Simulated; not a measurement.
## BeTe: frozen-core PAW against all-electron methods

```xyz
2
Lattice="0.0000 2.7700 2.7700 2.7700 0.0000 2.7700 2.7700 2.7700 0.0000" Properties=species:S:1:pos:R:3 pbc="T T T"
Be    0.1155    0.1155    0.1155
Te    4.1550    4.1550    4.1550
```

Atoms are numbered in the order listed.

The cell is COD entry 9008838, as deposited and not checked against the literature; nothing was relaxed. It differs from other determinations. The listed cell was then made from it by scaling, straining or moving an atom.

Spin–orbit coupling is left out, though it moves levels of the heavy atoms by tenths of an eV or more.

Levels of theory: DFT, PBE, PAW with the program's default frozen-core files, scalar-relativistic; DFT, PBE, all-electron PAW with datasets made for the crystal, scalar-relativistic; DFT, PBE, all-electron LAPW, scalar-relativistic.

For PAW: a Γ-centred 11×11×11 k mesh, Fermi–Dirac smearing of 0.05 eV, cutoff 420 eV, no spin polarisation. The crystal-made all-electron datasets (AE datasets) take a cutoff of 200 eV at this cell. LAPW targets a basis error of 0.5 meV/atom. The runs share mesh, smearing and spin set-up. Plane-wave (PAW) pressures include the program's estimate of the Pulay term.

Stress and pressure are positive in compression.

The change that made this cell: atom 1 (Be) moved by (0.1155, 0.1155, 0.1155) Å.

Spin–orbit coupling is left out, which moves gradients at and beside heavy atoms by some per cent and at worst by a factor of two.

```json
{"quantity": "pressure (GPa)", "PAW": "5.16", "AE datasets": "5.15", "LAPW": "5.15"}
{"quantity": "stress yz (GPa)", "PAW": "-1.81", "AE datasets": "-1.81", "LAPW": "-1.81"}
{"quantity": "stress xz (GPa)", "PAW": "-1.81", "AE datasets": "-1.81", "LAPW": "-1.81"}
{"quantity": "stress xy (GPa)", "PAW": "-1.81", "AE datasets": "-1.81", "LAPW": "-1.81"}
{"quantity": "force on Be1, x (eV/Å)", "PAW": "-0.595", "AE datasets": "-0.596", "LAPW": "-0.596"}
{"quantity": "force on Te2, x (eV/Å)", "PAW": "0.595", "AE datasets": "0.596", "LAPW": "0.596"}
{"quantity": "band gap (eV)", "PAW": "1.237", "AE datasets": "1.236", "LAPW": "1.236"}
{"quantity": "field gradient Vzz at Be1 (10²¹ V/m²)", "PAW": "0.29", "AE datasets": "0.30", "LAPW": "–"}
{"quantity": "field gradient Vzz at Te2 (10²¹ V/m²)", "PAW": "?", "AE datasets": "?", "LAPW": "–"}
```

(1) Fill in "PAW" for the row "field gradient Vzz at Te2 (10²¹ V/m²)".

(2) Give the missing entry: row "field gradient Vzz at Te2 (10²¹ V/m²)", column "AE datasets".

Answers

(1) -3.19.

(2) -2.91.

Run times: 3 timed runs behind this (inputs of 2 atoms) took 8 to 36 s of wall time each, on one thread (processor not recorded). The program was a development build.
